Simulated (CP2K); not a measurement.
# Te (R-3m) in CP2K: equation of state

Aim: energy against volume of Te in PBE, for its equilibrium volume and stiffness.

All numbers are computed with CP2K 2026.2; they aren't measurements. Logs are shortened: lines on timing, memory, paths and dates and some standing lists are left out, and cuts for length are marked.

### Step 1. Starting point

Symmetry: R-3m, No. 166, trigonal system. The conventional cell has a = 4.612 Å, b = 4.612 Å, c = 5.073 Å, α = 90.00°, β = 90.00°, γ = 120.00°. Around Te (site symmetry -3m) lie 6 Te at 3.15 Å.

This isn't the form of Te at room conditions, which is trigonal, of chains.

### Step 2. Single point, PBE, 31.15 Å³/atom

The input, te_eos.inp:

```
&GLOBAL
  PROJECT te_eos
  RUN_TYPE ENERGY_FORCE
  PRINT_LEVEL LOW
&END GLOBAL
&FORCE_EVAL
  METHOD QS
  STRESS_TENSOR ANALYTICAL
  &DFT
    BASIS_SET_FILE_NAME BASIS_MOLOPT_UZH
    POTENTIAL_FILE_NAME POTENTIAL_UZH
    &MGRID
      CUTOFF 450
      REL_CUTOFF 60
      NGRIDS 4
    &END MGRID
    &QS
      METHOD GPW
      EPS_DEFAULT 1.0E-10
    &END QS
    &KPOINTS
      SCHEME MONKHORST-PACK 9 9 9
      GAMMA_CENTERED T
      SYMMETRY T
      SYMMETRY_BACKEND SPGLIB
    &END KPOINTS
    &SCF
      SCF_GUESS ATOMIC
      EPS_SCF 1.0E-6
      MAX_SCF 100
      ADDED_MOS 8
      CHOLESKY OFF
      EPS_EIGVAL 1.0E-7
      &DIAGONALIZATION ON
        ALGORITHM STANDARD
      &END DIAGONALIZATION
      &MIXING ON
        METHOD BROYDEN_MIXING
        ALPHA 0.4
        BETA 1.5
        NBUFFER 8
      &END MIXING
      &SMEAR ON
        METHOD FERMI_DIRAC
        ELECTRONIC_TEMPERATURE 580.23
      &END SMEAR
    &END SCF
    &XC
      &XC_FUNCTIONAL
        &GGA_X_PBE
        &END GGA_X_PBE
        &GGA_C_PBE
        &END GGA_C_PBE
      &END XC_FUNCTIONAL
    &END XC
    &PRINT
      &KPOINTS ON
      &END KPOINTS
      &MULLIKEN ON
      &END MULLIKEN
      &MO ON
        ENERGIES T
        OCCUPATION_NUMBERS T
        &EACH
          QS_SCF 0
        &END EACH
        ADD_LAST NUMERIC
      &END MO
    &END PRINT
  &END DFT
  &SUBSYS
    &CELL
      A 3.1541904739 0.0000000000 0.0000000000
      B -0.2173210956 3.1466949466 0.0000000000
      C -0.2173210957 -0.2328476706 3.1380680441
      PERIODIC XYZ
    &END CELL
    &COORD
      Te  1.3597741413 1.4569236380 1.5690340221
    &END COORD
    &KIND Te
      BASIS_SET TZVP-MOLOPT-PBE-GTH-q6
      POTENTIAL GTH-PBE-q6
    &END KIND
    &PRINT
      &ATOMIC_COORDINATES ON
      &END ATOMIC_COORDINATES
      &CELL ON
      &END CELL
    &END PRINT
  &END SUBSYS
  &PRINT
    &FORCES ON
    &END FORCES
    &STRESS_TENSOR ON
    &END STRESS_TENSOR
  &END PRINT
&END FORCE_EVAL
```

Potentials or basis: POTENTIAL_UZH Te GTH-PBE-q6; TZVP-MOLOPT-PBE-GTH basis.

Launch:

```
$ OMP_NUM_THREADS=1 cp2k.psmp -i te_eos.inp -o te_eos.out
```

te_eos.out:

```text

 CP2K| version string:                                       CP2K version 2026.2
 CP2K| Input file name                                                te_eos.inp

 GLOBAL| Force Environment number                                              1
 GLOBAL| Basis set file name                                    BASIS_MOLOPT_UZH
 GLOBAL| Potential file name                                       POTENTIAL_UZH
 GLOBAL| MM Potential file name                                     MM_POTENTIAL
 GLOBAL| Coordinate file name                                      __STD_INPUT__
 GLOBAL| Method name                                                        CP2K
 GLOBAL| Project name                                                     te_eos
 GLOBAL| Run type                                                   ENERGY_FORCE
 GLOBAL| FFT library                                                       FFTW3
 GLOBAL| Diagonalization library                                       ScaLAPACK
 GLOBAL| Cholesky decomposition library                                ScaLAPACK
 GLOBAL| DGEMM library                                                      BLAS
 GLOBAL| Direct generalized diagonalization requested                          F
 GLOBAL| Matrix multiplication library                                 ScaLAPACK
 GLOBAL| Global print level                                                  LOW
 GLOBAL| Total number of message passing processes                             1
 GLOBAL| Number of threads for this process                                    1
 GLOBAL| CPU model name                                                  UNKNOWN

 CELL| Volume [angstrom^3]:                                            31.146189
 CELL| Vector a [angstrom]:       3.154     0.000     0.000   |a| =     3.154190
 CELL| Vector b [angstrom]:      -0.217     3.147     0.000   |b| =     3.154190
 CELL| Vector c [angstrom]:      -0.217    -0.233     3.138   |c| =     3.154190
 CELL| Angle (b,c), alpha [degree]:                                    93.950761
 CELL| Angle (a,c), beta  [degree]:                                    93.950761
 CELL| Angle (a,b), gamma [degree]:                                    93.950761
 CELL| Numerically orthorhombic:                                              NO
 CELL| Periodicity                                                           XYZ

 CELL_REF| Volume [angstrom^3]:                                        31.146189
 CELL_REF| Vector a [angstrom     3.154     0.000     0.000   |a| =     3.154190
 CELL_REF| Vector b [angstrom    -0.217     3.147     0.000   |b| =     3.154190
 CELL_REF| Vector c [angstrom    -0.217    -0.233     3.138   |c| =     3.154190
 CELL_REF| Angle (b,c), alpha [degree]:                                93.950761
 CELL_REF| Angle (a,c), beta  [degree]:                                93.950761
 CELL_REF| Angle (a,b), gamma [degree]:                                93.950761
 CELL_REF| Numerically orthorhombic:                                          NO
 CELL_REF| Periodicity                                                       XYZ

 GENERATE|  Preliminary Number of Bonds generated:                             0
 GENERATE|  Achieved consistency in connectivity generation.

 *******************************************************************************
 *******************************************************************************
 **            Copyright (C) by CP2K developers group (2000-2026)             **
 *******************************************************************************

 TOTAL NUMBERS AND MAXIMUM NUMBERS

  Total number of            - Atomic kinds:                                   1
                             - Atoms:                                          1
                             - Shell sets:                                     1
                             - Shells:                                         7
                             - Primitive Cartesian functions:                  4
                             - Cartesian basis functions:                     18
                             - Spherical basis functions:                     17

  Maximum angular momentum of- Orbital basis functions:                        2
                             - Local part of the GTH pseudopotential:          0
                             - Non-local part of the GTH pseudopotential:      4

 MODULE QUICKSTEP: ATOMIC COORDINATES IN ANGSTROM

   Atom Kind Element         X             Y             Z       Z(eff)     Mass
      1    1 Te   52      1.359774      1.456924      1.569034   6.0000 127.6000

 SCF PARAMETERS         Density guess:                                    ATOMIC
                        --------------------------------------------------------
                        max_scf:                                             100
                        max_scf_history:                                       0
[... 40 lines left out ...]
     3 Broy./Diag. 0.40E+00    0.5     0.00465467        -8.1751287005  3.49E-02
     4 Broy./Diag. 0.40E+00    0.5     0.00119651        -8.1650375981  1.01E-02
     5 Broy./Diag. 0.40E+00    0.5     0.00078568        -8.1613010020  3.74E-03
     6 Broy./Diag. 0.40E+00    0.5     0.00014580        -8.1609436899  3.57E-04
     7 Broy./Diag. 0.40E+00    0.5     0.00007786        -8.1609920049 -4.83E-05
     8 Broy./Diag. 0.40E+00    0.5     0.00001598        -8.1611133518 -1.21E-04
     9 Broy./Diag. 0.40E+00    0.5     0.00000218        -8.1611512199 -3.79E-05
    10 Broy./Diag. 0.40E+00    0.5     0.00000574        -8.1611573259 -6.11E-06
    11 Broy./Diag. 0.40E+00    0.5     0.00000020        -8.1611595778 -2.25E-06

  *** SCF run converged in    11 steps ***

  Electronic density on regular grids:         -6.0000000000       -0.0000000000
  Core density on regular grids:                5.9999999984       -0.0000000016
  Total charge density on r-space grids:       -0.0000000017
  Total charge density g-space grids:          -0.0000000017

  Overlap energy of the core charge distribution:               0.00000000000417
  Self energy of the core charge distribution:                -17.66159899552002
  Core Hamiltonian energy:                                      3.57958679447245
  Hartree energy:                                               7.72776022876523
  Exchange-correlation energy:                                 -1.80671313366098
  Electronic entropic energy:                                  -0.00019447195571
  Fermi energy:                                                 0.20702097274409

  Total energy:                                                -8.16115957783231
  Total energy (extrapolated to T->0):                         -8.16106234185446

 MO| EIGENVALUES AND OCCUPATION NUMBERS FOR K POINT 1
 MO|
 MO|  Index      Eigenvalue [a.u.]        Eigenvalue [eV]             Occupation
 MO|      1              -0.105552              -2.872226               2.000000
 MO|      2               0.081960               2.230239               2.000000
 MO|      3               0.081960               2.230239               2.000000
 MO|      4               0.117800               3.205512               2.000000
 MO|      5               0.414660              11.283462               0.000000
 MO|      6               0.414660              11.283462               0.000000
 MO|      7               0.455999              12.408375               0.000000
 MO|      8               1.115702              30.359787               0.000000
 MO|      9               1.115702              30.359787               0.000000
 MO|     10               1.194451              32.502658               0.000000
 MO|     11               1.275596              34.710731               0.000000
 MO| Sum:                                                               8.000000
 MO| E(Fermi):            0.207021 a.u.          5.633327 eV
[... 221 lines left out ...]
 MO|      1              -0.191255              -5.204314               2.000000
 MO|      2               0.024180               0.657961               2.000000
 MO|      3               0.092816               2.525652               2.000000
 MO|      4               0.299564               8.151539               0.000000
 MO|      5               0.418536              11.388932               0.000000
 MO|      6               0.633576              17.240475               0.000000
 MO|      7               0.670495              18.245107               0.000000
 MO|      8               0.684594              18.628762               0.000000
 MO|      9               0.910980              24.789023               0.000000
 MO|     10               0.933435              25.400062               0.000000
 MO|     11               1.138872              30.990291               0.000000
 MO| Sum:                                                               6.000000
 MO| E(Fermi):            0.207021 a.u.          5.633327 eV
 MO| Band gap:            0.206748 a.u.          5.625887 eV

 [... the levels of further k-points ...]

 !-----------------------------------------------------------------------------!
                     Mulliken Population Analysis

 #  Atom  Element  Kind  Atomic population                           Net charge
       1     Te       1          6.000000                             -0.000000
 # Total charge                              6.000000                 -0.000000

 !-----------------------------------------------------------------------------!

 ENERGY| Total FORCE_EVAL ( QS ) energy [hartree]             -8.161160132873961

 FORCES| Atomic forces [hartree/bohr]
 FORCES|   Atom     x               y               z               |f|
 FORCES|      1 -1.73540593E-14  2.37181018E-13 -2.73825738E-13   3.62679657E-13
 FORCES| Sum    -1.73540593E-14  2.37181018E-13 -2.73825738E-13
 FORCES| Total atomic force                                       3.62679657E-13

 STRESS| Analytical stress tensor [bar]
 STRESS|                        x                   y                   z
 STRESS|      x        3.39894050325E+04   6.18524936421E+02   6.66120463389E+02
 STRESS|      y        6.18524936421E+02   3.40748397578E+04   7.13711653828E+02
 STRESS|      z        6.66120463389E+02   7.13711653828E+02   3.41807559523E+04
 STRESS| 1/3 Trace                                             3.40816669142E+04
 STRESS| Determinant                                           3.95426668253E+13

 STRESS| Eigenvectors and eigenvalues of the analytical stress tensor [bar]
 STRESS|                        1                   2                   3
 STRESS| Eigenvalues   3.34121241128E+04   3.34121241347E+04   3.54207524951E+04
 STRESS|      x           0.731060586740     -0.422078030132      0.536097523773
 STRESS|      y          -0.682312551926     -0.452233523128      0.574399183533
 STRESS|      z           0.000000003979      0.785706673663      0.618599242613
```

Wall time 6.5 s (1 thread of Arm Neoverse V1, shared host); peak memory 0.21 GiB.

Results:

```
Free energy            : -222.0765 eV
Pressure               : 3.4 GPa
Band gap on the k mesh : none (metal or under the smearing width)
```

Caveat: the basis of atomic orbitals isn't converged, which shifts pressures, moduli and gaps.

### Step 3. Single point, PBE, 30.52 Å³/atom (volume scaled by 0.98)

Changes to te_eos.inp since step 2:

```diff
@@ -11,2 +11,3 @@
     POTENTIAL_FILE_NAME POTENTIAL_UZH
+    WFN_RESTART_FILE_NAME previous-RESTART.kp
     &MGRID
@@ -27,3 +28,3 @@
     &SCF
-      SCF_GUESS ATOMIC
+      SCF_GUESS RESTART
       EPS_SCF 1.0E-6
@@ -72,5 +73,5 @@
     &CELL
-      A 3.1541904739 0.0000000000 0.0000000000
-      B -0.2173210956 3.1466949466 0.0000000000
-      C -0.2173210957 -0.2328476706 3.1380680441
+      A 3.1330207725 0.0000000000 0.0000000000
+      B -0.2158625208 3.1255755522 0.0000000000
+      C -0.2158625209 -0.2312848875 3.1170065501
       PERIODIC XYZ
@@ -78,3 +79,3 @@
     &COORD
-      Te  1.3597741413 1.4569236380 1.5690340221
+      Te  1.3506478654 1.4471453323 1.5585032751
     &END COORD
```

Potentials or basis: POTENTIAL_UZH Te GTH-PBE-q6; TZVP-MOLOPT-PBE-GTH basis.

Launch:

```
$ OMP_NUM_THREADS=1 cp2k.psmp -i te_eos.inp -o te_eos.out
```

It took 5.4 s on 1 thread of Arm Neoverse V1, shared host; peak memory 0.19 GiB.

It converged, with:

| Quantity | Value |
| --- | --- |
| Free energy | -222.0606 eV |
| Pressure | 4.8 GPa |
| Band gap on the k mesh | none (metal or under the smearing width) |

Caveat: the basis of atomic orbitals isn't converged, which shifts pressures, moduli and gaps.

### Step 4. Single point, PBE, 31.77 Å³/atom (volume scaled by 1.02)

Changes to te_eos.inp since step 3:

```diff
@@ -73,5 +73,5 @@
     &CELL
-      A 3.1330207725 0.0000000000 0.0000000000
-      B -0.2158625208 3.1255755522 0.0000000000
-      C -0.2158625209 -0.2312848875 3.1170065501
+      A 3.1750797613 0.0000000000 0.0000000000
+      B -0.2187603501 3.1675345933 0.0000000000
+      C -0.2187603502 -0.2343897531 3.1588505573
       PERIODIC XYZ
@@ -79,3 +79,3 @@
     &COORD
-      Te  1.3506478654 1.4471453323 1.5585032751
+      Te  1.3687795305 1.4665724201 1.5794252787
     &END COORD
```

Launch:

```
$ OMP_NUM_THREADS=1 cp2k.psmp -i te_eos.inp -o te_eos.out
```

Wall time 5.5 s (1 thread of Arm Neoverse V1, shared host); peak memory 0.2 GiB.

It converged, with:

```
Free energy            : -222.0873 eV
Pressure               : 2.2 GPa
Band gap on the k mesh : none (metal or under the smearing width)
```

Caveat: the basis of atomic orbitals isn't converged, which shifts pressures, moduli and gaps.

### Step 5. Single point, PBE, 29.90 Å³/atom (volume scaled by 0.96)

Changes to te_eos.inp since step 4:

```diff
@@ -73,5 +73,5 @@
     &CELL
-      A 3.1750797613 0.0000000000 0.0000000000
-      B -0.2187603501 3.1675345933 0.0000000000
-      C -0.2187603502 -0.2343897531 3.1588505573
+      A 3.1115610526 0.0000000000 0.0000000000
+      B -0.2143839640 3.1041668286 0.0000000000
+      C -0.2143839641 -0.2297006947 3.0956565202
       PERIODIC XYZ
@@ -79,3 +79,3 @@
     &COORD
-      Te  1.3687795305 1.4665724201 1.5794252787
+      Te  1.3413965622 1.4372330669 1.5478282601
     &END COORD
```

Launch:

```
$ OMP_NUM_THREADS=1 cp2k.psmp -i te_eos.inp -o te_eos.out
```

Run time: 5.6 s. Hardware: 1 thread of Arm Neoverse V1, shared host; peak memory 0.19 GiB.

Results (log left out):

```yaml
Free_energy: -222.0392 eV
Pressure: 6.3 GPa
Band_gap_on_the_k_mesh: none (metal or under the smearing width)
```

Caveat: the basis of atomic orbitals isn't converged, which shifts pressures, moduli and gaps.

### Step 6. Single point, PBE, 32.39 Å³/atom (volume scaled by 1.04)

Changes to te_eos.inp since step 5:

```diff
@@ -73,5 +73,5 @@
     &CELL
-      A 3.1115610526 0.0000000000 0.0000000000
-      B -0.2143839640 3.1041668286 0.0000000000
-      C -0.2143839641 -0.2297006947 3.0956565202
+      A 3.1956977401 0.0000000000 0.0000000000
+      B -0.2201809117 3.1881035761 0.0000000000
+      C -0.2201809118 -0.2359118071 3.1793631487
       PERIODIC XYZ
@@ -79,3 +79,3 @@
     &COORD
-      Te  1.3413965622 1.4372330669 1.5478282601
+      Te  1.3776679583 1.4760958845 1.5896815743
     &END COORD
```

Potentials or basis: POTENTIAL_UZH Te GTH-PBE-q6; TZVP-MOLOPT-PBE-GTH basis.

Launch:

```
$ OMP_NUM_THREADS=1 cp2k.psmp -i te_eos.inp -o te_eos.out
```

It took 5.4 s on 1 thread of Arm Neoverse V1, shared host; peak memory 0.2 GiB.

It converged, with:

| Quantity | Value |
| --- | --- |
| Free energy | -222.0936 eV |
| Pressure | 1.1 GPa |
| Band gap on the k mesh | none (metal or under the smearing width) |

Caveat: the basis of atomic orbitals isn't converged, which shifts pressures, moduli and gaps.

### Step 7. Single point, PBE, 29.28 Å³/atom (volume scaled by 0.94)

Changes to te_eos.inp since step 6:

```diff
@@ -73,5 +73,5 @@
     &CELL
-      A 3.1956977401 0.0000000000 0.0000000000
-      B -0.2201809117 3.1881035761 0.0000000000
-      C -0.2201809118 -0.2359118071 3.1793631487
+      A 3.0898011725 0.0000000000 0.0000000000
+      B -0.2128847264 3.0824586581 0.0000000000
+      C -0.2128847265 -0.2280943436 3.0740078642
       PERIODIC XYZ
@@ -79,3 +79,3 @@
     &COORD
-      Te  1.3776679583 1.4760958845 1.5896815743
+      Te  1.3320158598 1.4271821573 1.5370039321
     &END COORD
```

Launch:

```
$ OMP_NUM_THREADS=1 cp2k.psmp -i te_eos.inp -o te_eos.out
```

Wall time 6.2 s (1 thread of Arm Neoverse V1, shared host); peak memory 0.19 GiB.

It converged, with:

| Property | Result |
| --- | --- |
| Free energy | -222.0115 eV |
| Pressure | 8.0 GPa |
| Band gap on the k mesh | none (metal or under the smearing width) |

Caveat: the basis of atomic orbitals isn't converged, which shifts pressures, moduli and gaps.

### Step 8. Single point, PBE, 33.01 Å³/atom (volume scaled by 1.06)

Changes to te_eos.inp since step 7:

```diff
@@ -73,5 +73,5 @@
     &CELL
-      A 3.0898011725 0.0000000000 0.0000000000
-      B -0.2128847264 3.0824586581 0.0000000000
-      C -0.2128847265 -0.2280943436 3.0740078642
+      A 3.2160530516 0.0000000000 0.0000000000
+      B -0.2215833757 3.2084105158 0.0000000000
+      C -0.2215833758 -0.2374144706 3.1996144154
       PERIODIC XYZ
@@ -79,3 +79,3 @@
     &COORD
-      Te  1.3320158598 1.4271821573 1.5370039321
+      Te  1.3864431501 1.4854980226 1.5998072077
     &END COORD
```

Launch:

```
$ OMP_NUM_THREADS=1 cp2k.psmp -i te_eos.inp -o te_eos.out
```

It took 5.3 s on 1 thread of Arm Neoverse V1, shared host; peak memory 0.2 GiB.

It converged, with:

```
Free energy            : -222.0958 eV
Pressure               : 0.1 GPa
Band gap on the k mesh : none (metal or under the smearing width)
```

Caveat: the basis of atomic orbitals isn't converged, which shifts pressures, moduli and gaps.

### Step 9. Equation of state, PBE

Potentials or basis: POTENTIAL_UZH Te GTH-PBE-q6; TZVP-MOLOPT-PBE-GTH basis.

This step only gathers the single runs of the series.

What came out:

| Item | Value |
| --- | --- |
| Equilibrium volume | 33.07 Å³/atom (rough: see the caveat) |
| Bulk modulus at fixed shape and positions | 50 GPa (rough) |

Energy against volume, from the lowest point:
```tsv
volume (Å³/atom)	energy (meV/atom)
29.277	84.32
29.900	56.66
30.523	35.21
31.146	19.36
31.769	8.53
32.392	2.24
33.015	0.00
```

Caveat: the minimum lies near or beyond the end of the volumes run; the cell was scaled at fixed shape and fractional positions, which overstates the stiffness of a crystal with free parameters, most of all of layers and chains; the basis of atomic orbitals isn't converged, which shifts pressures, moduli and gaps. The run has no spin-orbit coupling, so splittings on Te are missing.
